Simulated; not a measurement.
## Band structure of NaLuS₂

```yaml
crystal:
  lattice:
    - [1.94545, 1.12321, 6.61667]
    - [-1.94545, 1.12321, 6.61667]
    - [0.00000, -2.24641, 6.61667]
  atoms:
    - { symbol: Na, position: [0.00000, 0.00000, 0.00000] }
    - { symbol: Lu, position: [0.50000, 0.50000, 0.50000] }
    - { symbol: S, position: [0.24146, 0.24146, 0.24146] }
    - { symbol: S, position: [0.75854, 0.75854, 0.75854] }
```

Atom numbers follow the list: Na1, Lu2, S3, S4.

Structure: COD 2019541, as refined from experiment and not relaxed.

Spin–orbit coupling is left out, though it moves levels of the heavy atoms by tenths of an eV or more.

All numbers below come from DFT, PBE, all-electron LAPW, scalar-relativistic.

Settings: a Γ-centred 7×7×7 k mesh, Fermi–Dirac smearing of 0.03 eV, basis error target 0.5 meV/atom, no spin polarisation.

Points in fractions of the reciprocal vectors of this cell: Γ (0, 0, 0), T (0.5, 0.5, 0.5), H2 (0.814, 0.186, 0.5), H0 (0.5, -0.186, 0.186), L (0.5, 0, 0), S0 (0.343, -0.343, 0), S2 (0.657, 0, 0.343), F (0.5, 0, 0.5). The path joins them by straight lines in the order Γ–T–H2–H0–L–Γ–S0–S2–F; legs that retrace an earlier one aren't tabulated. Energies are in eV from the top of the valence band.

(1) Metal or insulator at this level of theory?

(2) Tabulate bands 34 to 39, counted from the lowest band of the run, along the path.

Results:

(1) An insulator or semiconductor: gap 2.28 eV, indirect from Γ to F (0.5, 0, 0.5).

(2) 
| k (1/Å) | point | band 34 | band 35 | band 36 | band 37 | band 38 | band 39 |
| --- | --- | --- | --- | --- | --- | --- | --- |
| 0.00 | Γ | -0.20 | 0.00 | 0.00 | 3.74 | 3.74 | 3.85 |
| 0.12 |  | -0.39 | -0.01 | -0.01 | 3.74 | 3.74 | 3.89 |
| 0.24 |  | -0.83 | -0.05 | -0.05 | 3.76 | 3.76 | 3.83 |
| 0.36 |  | -1.31 | -0.09 | -0.09 | 3.75 | 3.78 | 3.78 |
| 0.47 | T | -1.55 | -0.10 | -0.10 | 3.72 | 3.78 | 3.78 |
| 0.73 |  | -0.90 | -0.80 | -0.37 | 3.63 | 3.76 | 4.50 |
| 0.98 |  | -1.45 | -1.07 | -0.59 | 3.47 | 3.67 | 5.27 |
| 1.24 |  | -1.68 | -1.46 | -0.80 | 3.64 | 3.71 | 5.63 |
| 1.49 | H2 | -1.82 | -1.43 | -1.19 | 3.93 | 4.46 | 5.12 |
| 1.57 |  | -1.79 | -1.45 | -1.22 | 3.95 | 4.59 | 4.99 |
| 1.66 |  | -1.78 | -1.46 | -1.23 | 3.96 | 4.76 | 4.83 |
| 1.74 |  | -1.79 | -1.45 | -1.22 | 3.95 | 4.59 | 4.99 |
| 1.82 | H0 | -1.82 | -1.43 | -1.19 | 3.93 | 4.46 | 5.12 |
| 1.97 |  | -1.66 | -1.52 | -1.39 | 4.17 | 4.62 | 5.00 |
| 2.12 |  | -1.57 | -1.51 | -1.44 | 3.63 | 4.94 | 5.37 |
| 2.27 |  | -1.63 | -1.35 | -1.10 | 3.02 | 5.33 | 5.56 |
| 2.42 | L | -1.66 | -1.32 | -0.85 | 2.74 | 5.46 | 5.84 |
| 2.66 |  | -1.62 | -1.03 | -0.80 | 2.84 | 5.44 | 5.51 |
| 2.90 |  | -1.61 | -0.59 | -0.46 | 3.16 | 4.64 | 4.82 |
| 3.13 |  | -0.75 | -0.21 | -0.17 | 3.55 | 4.09 | 4.18 |
| 3.37 | Γ | -0.20 | 0.00 | 0.00 | 3.74 | 3.74 | 3.85 |
| 3.65 |  | -0.94 | -0.33 | -0.16 | 3.73 | 3.88 | 4.27 |
| 3.92 |  | -1.63 | -1.02 | -0.60 | 3.91 | 3.97 | 5.10 |
| 4.20 |  | -1.92 | -1.47 | -1.25 | 4.14 | 4.41 | 5.05 |
| 4.48 | S0 | -1.78 | -1.46 | -1.23 | 3.96 | 4.76 | 4.83 |
| 4.56 |  | -1.78 | -1.46 | -1.25 | 4.00 | 4.67 | 4.90 |
| 4.64 |  | -1.78 | -1.45 | -1.26 | 4.03 | 4.62 | 4.94 |
| 4.72 |  | -1.78 | -1.46 | -1.25 | 4.00 | 4.67 | 4.90 |
| 4.80 | S2 | -1.78 | -1.46 | -1.23 | 3.96 | 4.76 | 4.83 |
| 4.93 |  | -1.83 | -1.40 | -1.08 | 3.44 | 4.91 | 4.97 |
| 5.05 |  | -1.70 | -1.39 | -1.00 | 2.92 | 4.95 | 5.17 |
| 5.18 |  | -1.45 | -1.16 | -1.00 | 2.48 | 5.01 | 5.05 |
| 5.31 | F | -1.45 | -1.03 | -0.95 | 2.28 | 4.88 | 5.16 |

The run behind this (4 atoms in its input) needed 66 s of wall time on one thread (processor not recorded). The program was a development build.
